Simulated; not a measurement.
Here is a calculation.

File input.yaml:

```yaml
crystal:
  lattice:
    - [4.9165578074, 0.0, 0.0]
    - [-2.4582789037, 4.2578639604, 0.0]
    - [0.0, 0.0, 5.4316252501]
  atoms:
    - { symbol: Si, position: [0.46879823, 0.0, 0.6666666667] }
    - { symbol: Si, position: [0.53120177, 0.53120177, 0.0] }
    - { symbol: Si, position: [0.0, 0.46879823, 0.3333333333] }
    - { symbol: O, position: [0.73143979, 0.14453836, 0.4521804] }
    - { symbol: O, position: [0.85546164, 0.58690143, 0.1188470667] }
    - { symbol: O, position: [0.41309857, 0.26856021, 0.7855137333] }
    - { symbol: O, position: [0.26856021, 0.41309857, 0.2144862667] }
    - { symbol: O, position: [0.58690143, 0.85546164, 0.8811529333] }
    - { symbol: O, position: [0.14453836, 0.73143979, 0.5478196] }
hamiltonian:
  xc: revpbe
  pseudopotentials: { kind: paw }
  dispersion: d4
kpoints:
  mp_grid: { grid: [6, 6, 5] }
scf:
  occupations: { method: fermi_dirac, width: 0.05 }
output:
  forces: true
  stress: true
  eigenvalues: true
  write_density: true
  write_potential: true
  elf: true
  volumetric_format: npy
relax:
  f_tol: 0.01
  max_steps: 40
  cell: { stress_tol: 0.05 }
```

Potentials or basis: built-in PAW.

Launch:

```sh
$ dft run input.yaml --threads 4 --pin off --max-ram 11264MiB --backend cpu --events-out ev --progress --plain --runs-dir out
```

Q: What does it give for the space group after relaxing (to 0.05 Å)?

A: P3_221 (No. 154).

Q: Estimate the band gap on the k mesh.

A: 6.06 eV, indirect (least direct gap 6.29 eV).

Step by step:
| step | energy change (eV) | largest force (eV/Å) | volume (Å³) |
| --- | --- | --- | --- |
| 1 | 0.0000 | 0.3779 | 113.71 |
| 2 | -0.0192 | 0.2724 | 114.38 |
| 3 | -0.0366 | 0.0836 | 115.07 |
| 4 | -0.0510 | 0.0586 | 114.08 |
| 5 | -0.0856 | 0.0185 | 109.06 |
| 6 | -0.0840 | 0.0027 | 109.99 |
| 7 | -0.0735 | 0.0027 | 109.99 |
| 8 | -0.0751 | 0.0016 | 109.61 |
| 9 | -0.0736 | 0.0016 | 109.61 |

Caveat: odd divisions of the mesh miss points on the zone boundary, where band edges often lie, so the gap on the mesh can be too wide; the plane-wave basis is chosen anew once the cell has moved, so the energies of steps on either side of that aren't comparable; the PAW data sets come from PBE, with cores solved anew for the run's functional, which leaves a small shift of forces and pressure. A k mesh can miss the band edges.

Time and hardware: the revPBE+D4 cell relaxation behind this (9 atoms in its input) took 56 s on 4 threads of Intel Xeon at 2.5 GHz (Skylake/Cascade Lake), with a peak memory of 0.47 GiB. The host was shared, and the program was a development build.
